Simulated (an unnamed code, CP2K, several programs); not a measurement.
Energy against volume for Y₂Ti₂S₂O₅ (I4/mmm) from a database structure, at fixed shape and fractional coordinates, computed by several methods (PBE and r2SCAN, where shown, with plane waves in the unnamed code); the cell shown is that of r2SCAN. With free coordinates or axes held, a curve is too stiff, and on another method's shape its minimum isn't the method's own volume. The symmetry is I4/mmm (No. 139, tetragonal); a = 3.770 Å, c = 22.960 Å in the conventional setting, 14.83 Å³ an atom. Y is surrounded by 4 O at 2.43 Å and 5 S at 2.81–2.97 Å; Ti is surrounded by 5 O at 1.80–1.94 Å and 1 S at 2.90 Å; S is surrounded by 5 Y at 2.81–2.97 Å and 1 Ti at 2.90 Å; O is surrounded by 2 Ti at 1.80 Å; O is surrounded by 2 Ti at 1.94 Å and 2 Y at 2.43 Å. (Simulation; spin polarisation is off.) Energies count from each curve's lowest point; fits are third-order Birch-Murnaghan.

Space group I4/mmm (No. 139). a = 3.770 Å, b = 3.770 Å, c = 22.960 Å, α = 90.00°, β = 90.00°, γ = 90.00°
```
atom  site  symmetry       x       y       z
   Y    4e       4mm  0.5000  0.5000  0.1661
  Ti    4e       4mm  0.5000  0.5000  0.4217
   S    4e       4mm  0.5000  0.5000  0.2953
   O    2a     4/mmm  0.0000  0.0000  0.0000
   O    8g      2mm.  0.0000  0.5000  0.4009
```

PBE/SZV (CP2K), on the shape of the cell shown:

| V (Å³/atom) | E (meV/atom) |
| --- | --- |
| 13.053 | 111.77 |
| 13.943 | 18.10 |
| 14.833 | 0.00 |
| 15.723 | 35.42 |
| 16.613 | 112.53 |

V₀ = 14.65 Å³ an atom and B₀ = 172 GPa.

light PBE (260 eV and a coarse mesh), on the shape of the cell shown:
```tsv
V (Å³/atom)	E (meV/atom)
13.646	55.16
14.240	7.08
14.833	0.00
15.426	9.13
16.020	32.27
16.613	83.40
```
The points scatter about the fit by more than 0.3 meV an atom, since at so low a cutoff the number of plane waves jumps with the volume, so no fit is quoted.

PBE, on the shape of its own relaxed cell:

| V (Å³/atom) | E (meV/atom) |
| --- | --- |
| 14.134 | 27.41 |
| 14.585 | 6.46 |
| 15.036 | 0.00 |
| 15.487 | 5.95 |
| 15.938 | 22.50 |

V₀ = 15.03 Å³ an atom and B₀ = 147 GPa.

r2SCAN, on the shape of its own relaxed cell:

| V (Å³/atom) | E (meV/atom) |
| --- | --- |
| 13.943 | 29.52 |
| 14.388 | 6.99 |
| 14.833 | 0.00 |
| 15.278 | 6.30 |
| 15.723 | 23.99 |

V₀ = 14.83 Å³ an atom and B₀ = 159 GPa.

Wall times with 11 atoms in the input, where recorded: PBE single point in the unnamed code (11 runs), 1.8 to 15 s each; r2SCAN single point in the unnamed code (5 runs), 25 to 27 s each. They ran on 2 threads of Arm Neoverse V2. The hosts were shared, and the unnamed code was a development build.
